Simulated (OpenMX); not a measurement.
# SnPt (P6_3/mmc) in OpenMX: reference runs

How does SnPt come out in PBE? The cell is run as given and disturbed.

All numbers are computed with OpenMX 3.8.5; they aren't measurements. Logs are shortened: lines on timing, memory, paths and dates and some standing lists are left out, and cuts for length are marked.

### Step 1. The structure

It takes space group P6_3/mmc (No. 194, hexagonal). The conventional cell has a = 4.101 Å, b = 4.101 Å, c = 5.441 Å, α = 90.00°, β = 90.00°, γ = 120.00°. Pt (site symmetry -3m) has 2 Pt at 2.72 Å and 6 Sn at 2.73 Å as nearest neighbours. Sn (site symmetry -6m2) is surrounded by 6 Pt at 2.73 Å.

### Step 2. Single point, PBE

SnPt.dat

```
System.CurrrentDirectory             ./
System.Name                          SnPt
DATA.PATH                            ./DFT_DATA13
level.of.stdout                      1
level.of.fileout                     0
Species.Number                       2
<Definition.of.Atomic.Species
  Pt  Pt7.0-s3p2d2f1         Pt_PBE13
  Sn  Sn7.0-s3p2d2           Sn_PBE13
Definition.of.Atomic.Species>

Atoms.Number                         4
Atoms.SpeciesAndCoordinates.Unit     FRAC
<Atoms.SpeciesAndCoordinates
    1  Pt    0.0000000000    0.0000000000    0.5000000000   8.000  8.000
    2  Pt    0.0000000000    0.0000000000    0.0000000000   8.000  8.000
    3  Sn    0.6666666667    0.3333333333    0.7500000000   7.000  7.000
    4  Sn    0.3333333333    0.6666666667    0.2500000000   7.000  7.000
Atoms.SpeciesAndCoordinates>

Atoms.UnitVectors.Unit               Ang
<Atoms.UnitVectors
     4.1014000000    0.0000000000    0.0000000000
    -2.0507000000    3.5519165911    0.0000000000
     0.0000000000    0.0000000000    5.4405000000
Atoms.UnitVectors>

scf.XcType                           GGA-PBE
scf.SpinPolarization                 off
scf.ElectronicTemperature            580.226
scf.energycutoff                     500.0
scf.maxIter                          100
scf.EigenvalueSolver                 band
scf.Kgrid                            9 9 5
scf.Mixing.Type                      rmm-diisk
scf.Init.Mixing.Weight               0.05
scf.Min.Mixing.Weight                0.001
scf.Max.Mixing.Weight                0.3
scf.Mixing.History                   25
scf.Mixing.StartPulay                8
scf.criterion                        1.0e-8
scf.stress.tensor                    on
MD.Type                              nomd
```

Potentials or basis: OpenMX 2013 PBE set, Pt7.0-s3p2d2f1, Sn7.0-s3p2d2, grid cutoff 500 Ry.

Command:

```
> openmx SnPt.dat -nt 1 > SnPt.std
```

SnPt.out:

```text
Required cutoff energy (Ryd) for 3D-grids = 500.0000
      Used cutoff energy (Ryd) for 3D-grids = 504.7299, 504.7299, 484.0491
  Num. of grids of a-, b-, and c-axes = 48, 48, 72

  Num.Grid1.    48
  Num.Grid2.    48
  Num.Grid3.    72

  Cell_Volume =    534.847792697080 (Bohr^3)
  GridVol     =      0.003224149985 (Bohr^3)
  Cell vectors (bohr) of the grid cell (gtv)
    gtv_a =  0.161469211866,  0.000000000000,  0.000000000000
    gtv_b = -0.080734605933,  0.139836439406,  0.000000000000
    gtv_c =  0.000000000000,  0.000000000000,  0.142792420012
    |gtv_a| =  0.161469211866
    |gtv_b| =  0.161469211866
    |gtv_c| =  0.142792420012

***********************************************************

***********************************************************
                  SCF history at MD= 1
***********************************************************

   SCF=   1  NormRD=  1.000000000000  Uele= -51.517771652882
   SCF=   2  NormRD=  1.540153005624  Uele= -51.649286501170
   SCF=   3  NormRD=  1.493762728123  Uele= -51.679403498820
   SCF=   4  NormRD=  0.845321314218  Uele= -52.174380392179
   SCF=   5  NormRD=  0.645381105462  Uele= -52.471254407249
   SCF=   6  NormRD=  0.391764489405  Uele= -52.567881204070
   SCF=   7  NormRD=  0.321592824913  Uele= -52.629589457498
   SCF=   8  NormRD=  0.188009625510  Uele= -52.654532899430
   SCF=   9  NormRD=  0.390237751442  Uele= -52.721288837856
   SCF=  10  NormRD=  0.047932311956  Uele= -52.716405496893
   SCF=  11  NormRD=  0.019147175614  Uele= -52.721253194986
   SCF=  12  NormRD=  0.000772275889  Uele= -52.717945816447
   SCF=  13  NormRD=  0.001024688800  Uele= -52.718048233159
   SCF=  14  NormRD=  0.000277008039  Uele= -52.718110341015
   SCF=  15  NormRD=  0.000038631359  Uele= -52.718144713687
   SCF=  16  NormRD=  0.000015539510  Uele= -52.718142310468
   SCF=  17  NormRD=  0.000007614616  Uele= -52.718141584077
   SCF=  18  NormRD=  0.000001892910  Uele= -52.718140898336
   SCF=  19  NormRD=  0.000000725560  Uele= -52.718140747687
   SCF=  20  NormRD=  0.000000244632  Uele= -52.718140697705
   SCF=  21  NormRD=  0.000000164812  Uele= -52.718140689313

***********************************************************
        Total energy (Hartree) at MD = 1
***********************************************************

  Uele.        -52.718140689313

  Ukin.        171.004145045687
  UH0.       -4211.099362996002
  UH1.           0.020826094816
  Una.        -119.142473316743
  Unl.         -52.172097088120
  Uxc0.        -26.752281181028
  Uxc1.        -26.752281181028
  Ucore.      3939.677915454657
  Uhub.          0.000000000000
  Ucs.           0.000000000000
  Uzs.           0.000000000000
  Uzo.           0.000000000000
  Uef.           0.000000000000
  UvdW           0.000000000000
  Utot.       -325.215609167761

  Note:
[... 19 lines left out ...]
  (see also PRB 72, 045121(2005) for the energy contributions)

  Chemical potential (Hartree)      -0.155496179913

***********************************************************
           Eigenvalues (Hartree) of SCF KS-eq.
***********************************************************

   Chemical Potential (Hatree) =  -0.15549617991327
   Number of States            =  59.99999999999998
   Eigenvalues
              Up-spin           Down-spin

   kloop=0
   k1=  -0.44444 k2=  -0.44445 k3=  -0.40000

    1   -2.11186251403390  -2.11186251403390
    2   -2.10817324906499  -2.10817324906499
    3   -2.10081949688110  -2.10081949688110
    4   -2.10063848269964  -2.10063848269964
    5   -2.10047900786419  -2.10047900786419
    6   -2.10021937099597  -2.10021937099597
[... 73 lines left out ...]
   37    0.06338995597963   0.06338995597963
[... 59 lines left out ...]

 Sum of MulP: up   =    30.00000 down          =    30.00000
              total=    60.00000 ideal(neutral)=    60.00000

  Decomposed Mulliken populations

    1   Pt          Up spin      Down spin     Sum           Diff
            multiple
  s           0    0.317998846  0.317998846   0.635997691   0.000000000
   sum over m      0.317998846  0.317998846   0.635997691   0.000000000
  s           1    0.002948129  0.002948129   0.005896258   0.000000000
   sum over m      0.002948129  0.002948129   0.005896258   0.000000000
  s           2   -0.000828880 -0.000828880  -0.001657759   0.000000000
   sum over m     -0.000828880 -0.000828880  -0.001657759   0.000000000
   sum over m+mul  0.320118095  0.320118095   0.640236190   0.000000000
  px          0    0.997745769  0.997745769   1.995491539   0.000000000
  py          0    0.997731439  0.997731439   1.995462877   0.000000000
  pz          0    0.997655622  0.997655622   1.995311243   0.000000000
   sum over m      2.993132830  2.993132830   5.986265660   0.000000000
  px          1    0.102069686  0.102069686   0.204139373   0.000000000
  py          1    0.102207706  0.102207706   0.204415412   0.000000000
  pz          1    0.130851832  0.130851832   0.261703665   0.000000000
   sum over m      0.335129225  0.335129225   0.670258449   0.000000000
   sum over m+mul  3.328262054  3.328262054   6.656524109   0.000000000
  d3z^2-r^2   0    0.822905960  0.822905960   1.645811919   0.000000000
  dx^2-y^2    0    0.872378781  0.872378781   1.744757561   0.000000000
  dxy         0    0.872610371  0.872610371   1.745220743   0.000000000
  dxz         0    0.874307468  0.874307468   1.748614936   0.000000000
  dyz         0    0.874335142  0.874335142   1.748670285   0.000000000
   sum over m      4.316537722  4.316537722   8.633075445   0.000000000
  d3z^2-r^2   1   -0.001372687 -0.001372687  -0.002745374   0.000000000
  dx^2-y^2    1   -0.000808454 -0.000808454  -0.001616909   0.000000000
  dxy         1   -0.000784282 -0.000784282  -0.001568563   0.000000000
  dxz         1    0.001977450  0.001977450   0.003954901   0.000000000
  dyz         1    0.002016630  0.002016630   0.004033260   0.000000000
   sum over m      0.001028657  0.001028657   0.002057314   0.000000000
   sum over m+mul  4.317566379  4.317566379   8.635132759   0.000000000
  f5z^2-3r^2  0    0.003686710  0.003686710   0.007373420   0.000000000
  f5xz^2-xr^2 0    0.011256457  0.011256457   0.022512914   0.000000000
  f5yz^2-yr^2 0    0.011257690  0.011257690   0.022515379   0.000000000
  fzx^2-zy^2  0    0.005054263  0.005054263   0.010108525   0.000000000
  fxyz        0    0.005053852  0.005053852   0.010107703   0.000000000
  fx^3-3*xy^2 0    0.005316096  0.005316096   0.010632191   0.000000000
  f3yx^2-y^3  0    0.003413725  0.003413725   0.006827449   0.000000000
   sum over m      0.045038791  0.045038791   0.090077582   0.000000000
   sum over m+mul  0.045038791  0.045038791   0.090077582   0.000000000

    2   Pt          Up spin      Down spin     Sum           Diff
            multiple
  s           0    0.317998804  0.317998804   0.635997609   0.000000000
   sum over m      0.317998804  0.317998804   0.635997609   0.000000000
  s           1    0.002948151  0.002948151   0.005896301   0.000000000
   sum over m      0.002948151  0.002948151   0.005896301   0.000000000
  s           2   -0.000828879 -0.000828879  -0.001657757   0.000000000
   sum over m     -0.000828879 -0.000828879  -0.001657757   0.000000000
   sum over m+mul  0.320118076  0.320118076   0.640236152   0.000000000
  px          0    0.997745769  0.997745769   1.995491539   0.000000000
  py          0    0.997731439  0.997731439   1.995462877   0.000000000
  pz          0    0.997655622  0.997655622   1.995311243   0.000000000
   sum over m      2.993132830  2.993132830   5.986265659   0.000000000
  px          1    0.102069688  0.102069688   0.204139376   0.000000000
  py          1    0.102207734  0.102207734   0.204415467   0.000000000
  pz          1    0.130851846  0.130851846   0.261703692   0.000000000
   sum over m      0.335129268  0.335129268   0.670258535   0.000000000
   sum over m+mul  3.328262097  3.328262097   6.656524194   0.000000000
  d3z^2-r^2   0    0.822905962  0.822905962   1.645811924   0.000000000
  dx^2-y^2    0    0.872378776  0.872378776   1.744757551   0.000000000
  dxy         0    0.872610372  0.872610372   1.745220744   0.000000000
  dxz         0    0.874307470  0.874307470   1.748614941   0.000000000
  dyz         0    0.874335147  0.874335147   1.748670293   0.000000000
   sum over m      4.316537726  4.316537726   8.633075453   0.000000000
  d3z^2-r^2   1   -0.001372682 -0.001372682  -0.002745364   0.000000000
  dx^2-y^2    1   -0.000808468 -0.000808468  -0.001616935   0.000000000
  dxy         1   -0.000784282 -0.000784282  -0.001568564   0.000000000
  dxz         1    0.001977450  0.001977450   0.003954901   0.000000000
  dyz         1    0.002016617  0.002016617   0.004033234   0.000000000
   sum over m      0.001028636  0.001028636   0.002057272   0.000000000
   sum over m+mul  4.317566363  4.317566363   8.635132725   0.000000000
  f5z^2-3r^2  0    0.003686710  0.003686710   0.007373420   0.000000000
  f5xz^2-xr^2 0    0.011256457  0.011256457   0.022512915   0.000000000
  f5yz^2-yr^2 0    0.011257690  0.011257690   0.022515380   0.000000000
  fzx^2-zy^2  0    0.005054262  0.005054262   0.010108525   0.000000000
  fxyz        0    0.005053852  0.005053852   0.010107703   0.000000000
  fx^3-3*xy^2 0    0.005316096  0.005316096   0.010632191   0.000000000
  f3yx^2-y^3  0    0.003413724  0.003413724   0.006827448   0.000000000
   sum over m      0.045038790  0.045038790   0.090077581   0.000000000
   sum over m+mul  0.045038790  0.045038790   0.090077581   0.000000000

    3   Sn          Up spin      Down spin     Sum           Diff
            multiple
  s           0    0.731217283  0.731217283   1.462434566   0.000000000
   sum over m      0.731217283  0.731217283   1.462434566   0.000000000
  s           1    0.016769427  0.016769427   0.033538854   0.000000000
   sum over m      0.016769427  0.016769427   0.033538854   0.000000000
  s           2    0.006025644  0.006025644   0.012051287   0.000000000
   sum over m      0.006025644  0.006025644   0.012051287   0.000000000
   sum over m+mul  0.754012354  0.754012354   1.508024707   0.000000000
  px          0    0.317962431  0.317962431   0.635924863   0.000000000
  py          0    0.318235653  0.318235653   0.636471307   0.000000000
  pz          0    0.295262576  0.295262576   0.590525152   0.000000000
   sum over m      0.931460661  0.931460661   1.862921322   0.000000000
  px          1   -0.003767630 -0.003767630  -0.007535260   0.000000000
[... 36 lines left out ...]
  d3z^2-r^2   0    0.999972838  0.999972838   1.999945675   0.000000000
  dx^2-y^2    0    0.999987613  0.999987613   1.999975227   0.000000000
  dxy         0    1.000042505  1.000042505   2.000085010   0.000000000
  dxz         0    0.999989825  0.999989825   1.999979650   0.000000000
  dyz         0    0.999984491  0.999984491   1.999968983   0.000000000
   sum over m      4.999977273  4.999977273   9.999954545   0.000000000
  d3z^2-r^2   1    0.050170307  0.050170307   0.100340615   0.000000000
  dx^2-y^2    1    0.063383439  0.063383439   0.126766878   0.000000000
  dxy         1    0.063407302  0.063407302   0.126814603   0.000000000
  dxz         1    0.069458925  0.069458925   0.138917850   0.000000000
  dyz         1    0.069489785  0.069489785   0.138979569   0.000000000
   sum over m      0.315909757  0.315909757   0.631819515   0.000000000
   sum over m+mul  5.315887030  5.315887030  10.631774060   0.000000000

***********************************************************
       xyz-coordinates (Ang) and forces (Hartree/Bohr)
***********************************************************

<coordinates.forces
  4
    1    Pt     0.00000   0.00000   2.72025  -0.000000000012  0.000000000000 -0.000000000006
    2    Pt     0.00000   0.00000   0.00000  -0.000000000011 -0.000000000000  0.000000000006
    3    Sn     2.05070   1.18397   4.08038  -0.000195059377  0.000172858929  0.000000001229
    4    Sn    -0.00000   2.36794   1.36013   0.000195059402 -0.000172858929 -0.000000001229
coordinates.forces>

***********************************************************
       Fractional coordinates of the final structure
***********************************************************

     1     Pt     0.00000000000000   0.00000000000000   0.50000000000000
     2     Pt     0.00000000000000   0.00000000000000   0.00000000000000
     3     Sn     0.66666666670000   0.33333333330000   0.75000000000000
     4     Sn     0.33333333330000   0.66666666670000   0.25000000000000
```

Run time: 6.2 min. Hardware: 1 thread of Intel Xeon 6975P-C (Granite Rapids), shared host; peak memory 1.4 GiB.

Results:

```yaml
Free_energy: -8849.5870 eV
Pressure: 7.9 GPa
Largest_force: 0.013 eV/Å
Band_gap_on_the_k_mesh: none (metal or under the smearing width)
Mulliken_charges: Pt -0.02; Sn +0.02 e
```

Forces on the atoms (eV/Å):
```
Pt   0.000  0.000  0.000
Pt   0.000  0.000  0.000
Sn  -0.010  0.009  0.000
Sn   0.010 -0.009  0.000
```

Levels at points of the mesh, in eV from the Fermi level:
```tsv
k point	band 27	band 28	band 29	band 30	band 31	band 32	band 33	band 34
(0.00, 0.00, 0.00)	-1.96	-1.96	1.19	1.79	1.80	3.92	4.17	4.88
```

Caveat: Mulliken charges move with the basis; the basis of atomic orbitals isn't converged, which shifts pressures, moduli and gaps. Spin-orbit coupling is left out, which matters for the levels of Pt.

### Step 3. Single point, PBE (atoms moved at random, drawn with an rms of 0.05 Å)

SnPt.dat, as its differences from that of step 2:

```diff
@@ -14,6 +14,6 @@
 <Atoms.SpeciesAndCoordinates
-    1  Pt    0.0000000000    0.0000000000    0.5000000000   8.000  8.000
-    2  Pt    0.0000000000    0.0000000000    0.0000000000   8.000  8.000
-    3  Sn    0.6666666667    0.3333333333    0.7500000000   7.000  7.000
-    4  Sn    0.3333333333    0.6666666667    0.2500000000   7.000  7.000
+    1  Pt   -0.0039760000    0.0050260000    0.5089130000   8.000  8.000
+    2  Pt    0.0001770000    0.0003440000   -0.0011760000   8.000  8.000
+    3  Sn    0.6464890000    0.3226810000    0.7616620000   7.000  7.000
+    4  Sn    0.3319710000    0.6750440000    0.2529070000   7.000  7.000
 Atoms.SpeciesAndCoordinates>
```

Potentials or basis: OpenMX 2013 PBE set, Pt7.0-s3p2d2f1, Sn7.0-s3p2d2, grid cutoff 500 Ry.

Command:

```
> openmx SnPt.dat -nt 1 > SnPt.std
```

SnPt.out:

```text
Required cutoff energy (Ryd) for 3D-grids = 500.0000
      Used cutoff energy (Ryd) for 3D-grids = 504.7299, 504.7299, 484.0491
  Num. of grids of a-, b-, and c-axes = 48, 48, 72

  Num.Grid1.    48
  Num.Grid2.    48
  Num.Grid3.    72

  Cell_Volume =    534.847792697080 (Bohr^3)
  GridVol     =      0.003224149985 (Bohr^3)
  Cell vectors (bohr) of the grid cell (gtv)
    gtv_a =  0.161469211866,  0.000000000000,  0.000000000000
    gtv_b = -0.080734605933,  0.139836439406,  0.000000000000
    gtv_c =  0.000000000000,  0.000000000000,  0.142792420012
    |gtv_a| =  0.161469211866
    |gtv_b| =  0.161469211866
    |gtv_c| =  0.142792420012

***********************************************************
[... 366 lines left out ...]
  dx^2-y^2    0    0.999954195  0.999954195   1.999908390   0.000000000
  dxy         0    1.000040339  1.000040339   2.000080678   0.000000000
  dxz         0    0.999943330  0.999943330   1.999886660   0.000000000
  dyz         0    1.000019227  1.000019227   2.000038455   0.000000000
   sum over m      4.999932774  4.999932774   9.999865549   0.000000000
  d3z^2-r^2   1    0.050723054  0.050723054   0.101446109   0.000000000
  dx^2-y^2    1    0.062696636  0.062696636   0.125393271   0.000000000
  dxy         1    0.062784029  0.062784029   0.125568058   0.000000000
  dxz         1    0.068438191  0.068438191   0.136876382   0.000000000
  dyz         1    0.069776265  0.069776265   0.139552530   0.000000000
   sum over m      0.314418175  0.314418175   0.628836350   0.000000000
   sum over m+mul  5.314350950  5.314350950  10.628701899   0.000000000

***********************************************************
       xyz-coordinates (Ang) and forces (Hartree/Bohr)
***********************************************************

<coordinates.forces
  4
    1    Pt     4.07479   0.01785   2.76874  -0.004504946946 -0.003471366189 -0.014623683216
    2    Pt     0.00002   0.00122   5.43410  -0.009007542934 -0.003089132693  0.018675295549
    3    Sn     1.98979   1.14614   4.14382   0.011639883696  0.010515553432 -0.002195158644
    4    Sn    -0.02277   2.39770   1.37594   0.001823797120 -0.004254096148 -0.001933617323
coordinates.forces>

***********************************************************
       Fractional coordinates of the final structure
***********************************************************

     1     Pt     0.99602400000000   0.00502600000000   0.50891300000000
     2     Pt     0.00017700000000   0.00034400000000   0.99882400000000
     3     Sn     0.64648900000000   0.32268100000000   0.76166200000000
     4     Sn     0.33197100000000   0.67504400000000   0.25290700000000
```

SnPt.std:

```text
*******************************************************
 Welcome to OpenMX   Ver. 3.8.5
 Copyright (C), 2002-2014, T. Ozaki
 OpenMX comes with ABSOLUTELY NO WARRANTY.
 This is free software, and you are welcome to
 redistribute it under the constitution of the GNU-GPL.
*******************************************************
[... 232 lines left out ...]
  Uzs   =       0.000000000000
  Uzo   =       0.000000000000
  Uef   =       0.000000000000
  UvdW  =       0.000000000000
  Utot  =    -325.213616397172

*******************************************************
             MD or geometry opt. at MD = 1
*******************************************************

outputting data on grids to files...

The calculation was normally finished.
```

It took 5.9 min on 1 thread of Intel Xeon 6975P-C (Granite Rapids), shared host; peak memory 1.5 GiB.

Results:

| Item | Value |
| --- | --- |
| Free energy | -8849.5322 eV |
| Pressure | 8.2 GPa |
| Largest force | 1.078 eV/Å |
| Band gap on the k mesh | none (metal or under the smearing width) |
| Mulliken charges | Pt -0.02; Sn +0.02 e |

Forces in eV/Å, atoms in the order of the input:
```
Pt  -0.232 -0.179 -0.752
Pt  -0.463 -0.159  0.960
Sn   0.599  0.541 -0.113
Sn   0.094 -0.219 -0.099
```

Caveat: Mulliken charges move with the basis; the basis of atomic orbitals isn't converged, which shifts pressures, moduli and gaps. Spin-orbit coupling is left out, which matters for the levels of Pt.
